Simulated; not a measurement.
# CaMn2As2 (P-3m1): equation of state

An exercise on one series of results from a longer session: the logs are not shown, and one member is left open.

Program: an electronic-structure code. Level of theory: DFT r²SCAN, scalar-relativistic, plane waves, PAW. These are calculated values, not measurements.

2 further runs of the same task are left out: 2 that didn't finish. Runs told in other sessions of the task aren't counted.

## The structure to begin with

The structure is trigonal, space group P-3m1 (No. 164). Conventional cell: a = 4.225 Å, b = 4.225 Å, c = 6.965 Å, α = 90.00°, β = 90.00°, γ = 120.00°. As (site symmetry 3m) has 4 Mn at 2.52 to 2.58 Å and 3 Ca at 3.03 Å in its first shell of neighbours. Around Ca (site symmetry -3m) lie 6 As at 3.03 Å. Mn (site symmetry 3m) is surrounded by 4 As at 2.52 to 2.58 Å.

Coordinates:

```xyz
5
Lattice="4.2253 0.0000 0.0000 -2.1126 3.6592 0.0000 0.0000 0.0000 6.9645" Properties=species:S:1:pos:R:3 pbc="T T T"
As    2.1126    1.2197    5.1652
As    0.0000    2.4395    1.7994
Ca    0.0000    0.0000    0.0000
Mn    0.0000    2.4395    4.3195
Mn    2.1126    1.2197    2.6450
```

This cell comes from an earlier session at r²SCAN: 21.536 Å³/atom at 0.01 GPa, on a 8×8×4 mesh. The large moments point both ways and cancel.

Volume factors to run: 0.980, 1.020, 0.960, 1.040, 1.070.

Set-up of the first run:

input.yaml reads:

```yaml
crystal:
  lattice:
    - [4.1969183478, 0.0, 0.0]
    - [-2.0984591739, 3.6346379068, 0.0]
    - [0.0, 0.0, 6.9177865775]
  atoms:
    - { symbol: As, position: [0.6666666667, 0.3333333333, 0.7416379827] }
    - { symbol: As, position: [0.3333333333, 0.6666666667, 0.2583620183] }
    - { symbol: Ca, position: [0.0, 0.0, -4.0e-10] }
    - { symbol: Mn, position: [0.3333333333, 0.6666666667, 0.6202147556], spin: 4.45 }
    - { symbol: Mn, position: [0.6666666667, 0.3333333333, 0.3797852438], spin: -4.45 }
basis:
  ecutwfc: 500
  ecutrho_ratio: 4
kpoints:
  mp_grid: { grid: [8, 8, 4] }
hamiltonian:
  xc: r2scan
scf:
  occupations: { method: gaussian, width: 0.05 }
output:
  forces: true
  stress: true
  eigenvalues: true
  populations: true
magnetization:
  spin_polarized: true
relax:
  f_tol: 0.01
  max_steps: 40
  cell: { stress_tol: 0.1, fix: [volume] }
```

Run with:

```bash
$ dft run input.yaml --threads 4 --pin off --max-ram 7168MiB --backend cpu --events-out ev --progress --plain --runs-dir out
```

Among the steps run: At 0.980 of the relaxed volume; Volume × 1.020; At 0.960 of the relaxed volume; At 1.040 of the relaxed volume; At 1.070 of the relaxed volume.

One of the session's tables, all rows but one given; the rest of the session is left out.

It belongs to the step «Energy and pressure against volume». 

```
volume (Å³/atom)  energy (meV/atom)  pressure (GPa)  gap (eV)  moment of atom 4 (μB)
          20.674               6.81            2.59      0.28                   3.98
          21.105               1.66            1.24      0.33                   4.01
          21.536               0.00            0.01      0.39                   4.05
          21.967                  ?               ?         ?                      ?
          22.397               5.82           -2.10      0.48                   4.10
          23.043              17.10           -3.46      0.55                   4.14
```

**Question.** Estimate the row for volume (Å³/atom) = 21.967.

Worked estimate for «energy (meV/atom)». A straight line through the neighbours (21.536, 0.00) and (22.397, 5.82) gives 0.00 + (5.82 − 0.00) × (21.967 − 21.536) / (22.397 − 21.536) = 2.91; a parabola fitted to 4 rows on both sides gives 1.54.

**Answer.** energy (meV/atom): 1.48; pressure (GPa): -1.10; gap (eV): 0.44; moment of atom 4 (μB): 4.08. In «energy (meV/atom)» the line misses by +1.43 and the parabola by +0.06.

Limits of these values: Warnings in the runs' records: stability check not made.

Cost: 6 of the runs behind this (inputs of 5 atoms) took 72 s to 2 min of wall time each (median 86 s), on 4 threads of Arm Neoverse V2. The hosts were shared, so the times are rough. The program was a development build.
